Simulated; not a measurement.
Crystal: Mo2N.

```xyz
6
Lattice="-2.1000 2.1000 4.0000 2.1000 -2.1000 4.0000 2.1000 2.1000 -4.0000" Properties=species:S:1:pos:R:3 pbc="T T T"
Mo    0.0000    0.0000    5.9360
Mo    2.1000    0.0000    3.9360
Mo    2.1000    0.0000    0.0640
Mo    0.0000    0.0000    2.0640
N     0.0000    2.1000    2.0000
N     0.0000    0.0000    0.0000
```

- Program: an electronic-structure code
- Task: relaxation of cell and atoms
- Functional: RPBE
- Potentials or basis: built-in PAW
- Cutoff: 420 eV (not typed: the program's choice for these potentials)
- k mesh: 9 × 9 × 9
- Occupations: fermi-dirac, width 0.05 eV
- Spin: no spin polarisation

At the start: volume 11.76 Å³/atom.

Q: Where does the relaxation end?

A: It ends after 9 steps and the volume is 12.27 Å³/atom (+4.3 %); space group I4_1/amd (No. 141, to 0.05 Å).

The path:
| step | energy change (eV) | largest force (eV/Å) | volume (Å³) |
| --- | --- | --- | --- |
| 1 | 0.0000 | 0.4436 | 70.56 |
| 2 | -0.0834 | 0.2536 | 75.63 |
| 3 | -0.1404 | 0.1737 | 73.80 |
| 4 | -0.1466 | 0.0075 | 73.63 |
| 5 | -0.1467 | 0.0023 | 73.59 |
| 6 | -0.1467 | 0.0011 | 73.59 |
| 7 | -0.1529 | 0.0010 | 73.59 |
| 8 | -0.1529 | 0.0001 | 73.61 |
| 9 | -0.1529 | 0.0001 | 73.61 |

Final structure:
```yaml
crystal:
  lattice:
    - [-2.13602, 2.13602, 4.03340]
    - [2.13602, -2.13602, 4.03340]
    - [2.13602, 2.13602, -4.03340]
  atoms:
    - { symbol: Mo, position: [0.73933, 0.73933, 0.00000] }
    - { symbol: Mo, position: [0.48933, 0.98933, 0.50000] }
    - { symbol: Mo, position: [0.01067, 0.51067, 0.50000] }
    - { symbol: Mo, position: [0.26067, 0.26067, 0.00000] }
    - { symbol: N, position: [0.75000, 0.25000, 0.50000] }
    - { symbol: N, position: [0.00000, 0.00000, 0.00000] }
```

Caveat: the plane-wave basis is chosen anew once the cell has moved, so the energies of steps on either side of that aren't comparable; the PAW data sets come from PBE, with cores solved anew for the run's functional, which leaves a small shift of forces and pressure.

Timing: the RPBE cell relaxation behind this (6 atoms in its input) took 65 s of wall time on 2 threads of Arm Neoverse V1, with a peak memory of 0.47 GiB. The command was `dft run input.yaml --threads 2 --pin off --max-ram 5632MiB --backend cpu --events-out ev --progress --plain --runs-dir out`. The host was shared, so the time is rough. The program was a development build.
